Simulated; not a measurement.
Input and command of a calculation (plane waves; scalar-relativistic PAW potentials unless the input names others):

```yaml
crystal:
  lattice:
    - [-1.782564236, 2.7049638925, 2.7641582598]
    - [1.782564236, -2.7049638925, 2.7641582598]
    - [1.782564236, 2.7049638925, -2.7641582598]
  atoms:
    - { symbol: Na, position: [0.5745618823, 0.5745618823, 0.0] }
    - { symbol: "N", position: [0.1126721831, 0.1126721831, 0.0] }
    - { symbol: O, position: [0.1849925702, -0.0106170327, 0.1956096029] }
    - { symbol: O, position: [0.7937733644, -0.0106170327, 0.8043903971] }
basis:
  ecutwfc: 420
kpoints:
  mp_grid: { grid: [8, 8, 8] }
hamiltonian:
  xc: pbesol
scf:
  occupations: { method: gaussian, width: 0.02 }
  max_iter: 3
output:
  forces: true
  eigenvalues: true
  stress: true
```

```bash
dft run input.yaml --threads 1 --pin off --max-ram 2560MiB --backend cpu --events-out ev --progress --plain --runs-dir out
```

Abridged log:
```
Pseudopotentials: kind: paw
Pseudopotential: Na, paw, valence charge 9, recommended cutoff 420 eV (normal)
Pseudopotential: N, paw, valence charge 5, recommended cutoff 420 eV (normal)
Pseudopotential: O, paw, valence charge 6, recommended cutoff 420 eV (normal)
Functional definition: PBEsol
Crystal: 4 atoms, lattice volume = 53.313 Å³
Basis set: ecut = 420 eV, 1009 PW (Γ), exchange–correlation on 60×60×60 points (8 copies of the dense FFT grid, shifted against one another)
Bands: 17, of which v1, the nominal top of the filled ones, is band 13 counted from 1 (12 counted from 0)
Symmetry: 4 space group operations
Space group: Imm2 (ITA 44), of the structure as read, at distance tolerance 3.8e-5 Å
k-points: 95 of 512 (time reversal used)
Initial density: superposition of atomic densities (neutral atoms: chi_scale 0, normalization atom), corrected by the library's trained network
Initial wavefunctions: pseudopotential atomic-orbital guess
Functional: x = pbesol(κ = 0.804, μ = 0.12345679), c = pbesol(β = 0.046)
SCF iter   1: F=—  HF=-2974.706336 eV  |F-HF|=—  |Δ(HF+E_count)|=         —  Δρ=8.13e-3  dr2=2.21e-2  ethr=1.77e-3  ⟨swp⟩=3.4  Hψ=16072  notcnv=0
SCF iter   2: F=—  HF=-2974.700019 eV  |F-HF|=—  |Δ(HF+E_count)|=   6.32e-3  Δρ=1.88e-3  dr2=9.67e-4  ethr=8.50e-5  ⟨swp⟩=3.0  Hψ=10316  notcnv=0
SCF iter   3: F=—  HF=-2974.700131 eV  |F-HF|=—  |Δ(HF+E_count)|=   1.12e-4  Δρ=9.46e-4  dr2=2.75e-4  ethr=3.72e-6  ⟨swp⟩=2.0  Hψ=9113  notcnv=0
```

Task: What should be changed?

Result: The fault is too few SCF iterations (scf.max_iter: not typed → 3, the first being the value of the sound run). Setting it back cures it. The log, from which this was withheld above, says: «Error: did not converge after 3 iterations: dr2 = 2.75e-4 (threshold 1.00e-7), under the density mixer `msr1`, which `scf.mixing.algorithm: auto` chose by the deck's other keys (type `scf.mixing.algorithm: msr1` to keep it); raise `scf.max_iter`, which need not help a stalled SCF, or adjust the mixing (`scf.mixing`) or, under a smearing, its width (`scf.occupations.width` …» The run stopped without converging. A reference run on usual settings, whose relaxation ended at this geometry, converged, and the end of its own relaxation has pressure 0.00 GPa, largest force 0.000 eV/Å, gap on the mesh 2.47 eV.

It took 11 s on 1 thread of Intel(R) Xeon(R) Platinum 8259CL CPU @ 2.50GHz (Skylake/Cascade Lake) (shared host), peak memory 0.37 GiB.